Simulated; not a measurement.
## Two states of VF$_{2}$

```yaml
crystal:
  lattice:
    - [4.83405, 0.00000, 0.00000]
    - [0.00000, 4.83405, 0.00000]
    - [0.00000, 0.00000, 3.25591]
  atoms:
    - { symbol: F, position: [0.30500, 0.30500, 0.00000] }
    - { symbol: F, position: [0.19500, 0.80500, 0.50000] }
    - { symbol: F, position: [0.69500, 0.69500, 0.00000] }
    - { symbol: F, position: [0.80500, 0.19500, 0.50000] }
    - { symbol: V, position: [0.00000, 0.00000, 0.00000] }
    - { symbol: V, position: [0.50000, 0.50000, 0.50000] }
```

Level: r2SCAN, with U_eff = 1.01 eV on V d (atomic projectors); 500 eV; 5×5×7 Γ-centred mesh; fermi-dirac occupations (width 0.1 eV); the program, fixed geometry.

State A: V5 up, V6 down (collinear spin). State B: V5 up, V6 up (collinear spin).

Q: Which state is lower, and how do they differ?

A: They are level within 1 meV an atom.

```csv
state,free energy (meV/atom),largest moment in a small sphere (μB),net moment (μB/cell),gap on mesh (eV),pressure (GPa),largest force (eV/Å)
A,0.9,2.28,0.00,2.66,-0.7,0.07
B,0.0,2.30,6.00,1.92,-0.6,0.06
```

Origin: a database entry at a rescaled volume. Caveats: an odd or shifted mesh can miss the band edges, so this level's true gap may be smaller.

Run times: two timed runs behind this (inputs of 6 atoms) took 69 s of wall time each, on one thread (processor not recorded). The program was a development build.
